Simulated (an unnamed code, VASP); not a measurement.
## Two plane-wave programs on AgI

```
I Ag
1.0
     0.00000    3.23650    3.23650
     3.23650    0.00000    3.23650
     3.23650    3.23650    0.00000
I Ag
1 1
Direct
  0.75007 0.75306 0.74668
  0.00024 0.99459 0.99111
```

Change from the starting cell: atoms moved at random, drawn with an rms of 0.05 Å.

Alike in both runs: task single point; functional PBE; k mesh 7 × 7 × 7; occupations fermi-dirac, width 0.05 eV; no spin polarisation.

|  | VASP | unnamed code |
| --- | --- | --- |
| version | VASP 6.6.1 | unnamed code |
| potentials or method | VASP PAW PBE potentials, release 64 (I, Ag) | unnamed-code PAW |
| plane-wave cutoff (eV) | 520 | 420 |
| valence electrons in the cell | 18 | 36 |

VASP gave:

```
gap on the k mesh at the Fermi level (eV)       : 1.31
least direct gap on the mesh (eV)               : 1.31
pressure (GPa)                                  : 2.2
largest component of the traceless stress (GPa) : 0.53
rms of the force components (eV/Å)              : 0.090
```

Q: What did the unnamed code give for the same quantities?

A: gap on the k mesh at the Fermi level (eV): 1.31; least direct gap on the mesh (eV): 1.31; pressure (GPa): 2.3; largest component of the traceless stress (GPa): 0.53; rms of the force components (eV/Å): 0.090.

Atom by atom the forces differ by 0.001 eV/Å (rms over components). The functional is the same, so the differences come from potentials, cutoffs and numerics. The two sets of potentials don't hold the same shells in valence.

Caveats: spin-orbit coupling is left out, which moves the levels of the heavy elements; odd divisions of the mesh miss points on the zone boundary, where band edges often lie, so the gap on the mesh can be too wide (unnamed code).

Time and hardware:

|  | VASP | unnamed code |
| --- | --- | --- |
| wall time | not given | 9.2 s |
| run on | 1 core | 2 threads |
| processor | Intel Xeon Platinum 8488C (Sapphire Rapids) | Intel Xeon Platinum 8488C (Sapphire Rapids) |
| launch command | `mpirun -np 1 vasp_std > vasp.out` | `dft run input.yaml --threads 2 --pin off --max-ram 5120MiB --backend cpu --events-out ev --progress --plain --runs-dir out` |

Each run was timed once on a host shared with other jobs, which can slow it. A run may also have computed things that aren't shown. The unnamed code was a development build. These times show the scale of the cost.
